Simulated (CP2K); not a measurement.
Set up this calculation in CP2K 2026.2, as the native input.

| Quantity | Value |
| --- | --- |
| Task | band structure |
| Functional | r2SCAN |
| Potentials or basis | POTENTIAL_UZH Pb GTH-SCAN-q4, Li GTH-SCAN-q3; TZVP-MOLOPT-SCAN-GTH basis |
| Density cutoff | 9184 eV |
| k mesh | 8 × 8 × 8 |
| Occupations | fermi-dirac, width 0.05 eV |
| Spin | no spin polarisation |
| SCF solver | diagonalisation with k points |
| Quickstep method | GPW |
| EPS_DEFAULT | 1.0E-10 |
| EPS_SCF | 1.0E-6 |
| MAX_SCF | 100 |
| SCF_GUESS | ATOMIC |
| k points reduced by the point group | yes |
| Mesh centred on Gamma | yes |
| CHOLESKY | OFF |
| EPS_EIGVAL | 1.0E-7 |
| MIXING METHOD | BROYDEN_MIXING |
| MIXING ALPHA | 0.4 |
| NBUFFER | 8 |
| NGRIDS | 5 |
| Basis sets | Pb TZVP-MOLOPT-SCAN-GTH-q4, Li TZVP-MOLOPT-SCAN-GTH-q3 |
| Potentials | Pb GTH-SCAN-q4 of POTENTIAL_UZH, Li GTH-SCAN-q3 of POTENTIAL_UZH |
| ADDED_MOS | [10] |
| Points a segment of the path (NPOINTS) | 10 |
| Bands added on the path | 6 |
| REL_CUTOFF (Ry) | 60 Ry |
| MIXING BETA (1/bohr) | 1.5 1/bohr |
| CUTOFF of the grids | 675 Ry |

Crystal: LiPb.

```
Pb Li
1.0
     3.54184    0.00000    0.00000
     0.03093    3.54171    0.00000
     0.03093    0.03067    3.54157
Pb Li
1 1
Direct
  0.00000 0.00000 0.00000
  0.50000 0.50000 0.50000
```

One way to write it, as run:

lipb_bands.inp

```
&GLOBAL
  PROJECT lipb_bands
  RUN_TYPE ENERGY_FORCE
  PRINT_LEVEL LOW
&END GLOBAL
&FORCE_EVAL
  METHOD QS
  STRESS_TENSOR ANALYTICAL
  &DFT
    BASIS_SET_FILE_NAME BASIS_MOLOPT_UZH
    POTENTIAL_FILE_NAME POTENTIAL_UZH
    &MGRID
      CUTOFF 675
      REL_CUTOFF 60
      NGRIDS 5
    &END MGRID
    &QS
      METHOD GPW
      EPS_DEFAULT 1.0E-10
    &END QS
    &KPOINTS
      SCHEME MONKHORST-PACK 8 8 8
      GAMMA_CENTERED T
      SYMMETRY T
      SYMMETRY_BACKEND SPGLIB
    &END KPOINTS
    &SCF
      SCF_GUESS ATOMIC
      EPS_SCF 1.0E-6
      MAX_SCF 100
      ADDED_MOS 10
      CHOLESKY OFF
      EPS_EIGVAL 1.0E-7
      &DIAGONALIZATION ON
        ALGORITHM STANDARD
      &END DIAGONALIZATION
      &MIXING ON
        METHOD BROYDEN_MIXING
        ALPHA 0.4
        BETA 1.5
        NBUFFER 8
      &END MIXING
      &SMEAR ON
        METHOD FERMI_DIRAC
        ELECTRONIC_TEMPERATURE [K] 580.226
      &END SMEAR
    &END SCF
    &XC
      &XC_FUNCTIONAL
        &MGGA_X_R2SCAN
        &END MGGA_X_R2SCAN
        &MGGA_C_R2SCAN
        &END MGGA_C_R2SCAN
      &END XC_FUNCTIONAL
    &END XC
    &PRINT
      &KPOINTS ON
      &END KPOINTS
      &MULLIKEN ON
      &END MULLIKEN
      &MO ON
        ENERGIES T
        OCCUPATION_NUMBERS T
        &EACH
          QS_SCF 0
        &END EACH
        ADD_LAST NUMERIC
      &END MO
      &BAND_STRUCTURE
        FILE_NAME bands.bs
        ADDED_MOS 6
        &KPOINT_SET
          UNITS B_VECTOR
          NPOINTS 10
          SPECIAL_POINT GAMMA 0.00000000 0.00000000 0.00000000
          SPECIAL_POINT L 0.50000000 0.00000000 0.00000000
          SPECIAL_POINT B1 0.50000000 0.49141590 -0.49141590
        &END KPOINT_SET
        &KPOINT_SET
          UNITS B_VECTOR
          NPOINTS 10
          SPECIAL_POINT B 0.50858410 0.50000000 0.49141590
          SPECIAL_POINT Z 0.50000000 0.50000000 0.50000000
          SPECIAL_POINT GAMMA 0.00000000 0.00000000 0.00000000
          SPECIAL_POINT X 0.49570795 0.00000000 -0.49570795
        &END KPOINT_SET
        &KPOINT_SET
          UNITS B_VECTOR
          NPOINTS 10
          SPECIAL_POINT Q 0.50429205 0.49570795 0.00000000
          SPECIAL_POINT F 0.50000000 0.50000000 0.00000000
          SPECIAL_POINT P1 0.50429205 0.50429205 0.49141590
          SPECIAL_POINT Z 0.50000000 0.50000000 0.50000000
        &END KPOINT_SET
        &KPOINT_SET
          UNITS B_VECTOR
          NPOINTS 10
          SPECIAL_POINT L 0.50000000 0.00000000 0.00000000
          SPECIAL_POINT P 0.50858410 0.49570795 0.49570795
        &END KPOINT_SET
      &END BAND_STRUCTURE
    &END PRINT
  &END DFT
  &SUBSYS
    &CELL
      ABC 3.5418427564 3.5418427564 3.5418427564
      ALPHA_BETA_GAMMA 89.4995693878 89.4995693879 89.4995693895
      PERIODIC XYZ
    &END CELL
    &COORD
      SCALED
      Pb  0.0000000000 0.0000000000 0.0000000000
      Li  0.5000000000 0.5000000000 0.5000000000
    &END COORD
    &KIND Pb
      BASIS_SET TZVP-MOLOPT-SCAN-GTH-q4
      POTENTIAL GTH-SCAN-q4
    &END KIND
    &KIND Li
      BASIS_SET TZVP-MOLOPT-SCAN-GTH-q3
      POTENTIAL GTH-SCAN-q3
    &END KIND
    &PRINT
      &ATOMIC_COORDINATES ON
      &END ATOMIC_COORDINATES
      &CELL ON
      &END CELL
    &END PRINT
  &END SUBSYS
  &PRINT
    &FORCES ON
    &END FORCES
    &STRESS_TENSOR ON
    &END STRESS_TENSOR
  &END PRINT
&END FORCE_EVAL
```

Potentials or basis: POTENTIAL_UZH Pb GTH-SCAN-q4, Li GTH-SCAN-q3; TZVP-MOLOPT-SCAN-GTH basis.

Command:

```sh
$ OMP_NUM_THREADS=1 cp2k.psmp -i lipb_bands.inp -o lipb_bands.out
```

Results of the run:

```yaml
Pressure: -1.2 GPa
Band_gap_on_the_k_mesh: none (metal or under the smearing width)
Mulliken_charges: Pb -0.58; Li +0.58 e
```

Caveat: Mulliken charges move with the basis; spin-orbit coupling is left out, which moves the levels of the heavy elements; the basis of atomic orbitals isn't converged, which shifts pressures, moduli and gaps.

Wall time 38 s on 1 thread of Arm Neoverse V1, on a shared host, peak memory 0.3 GiB.
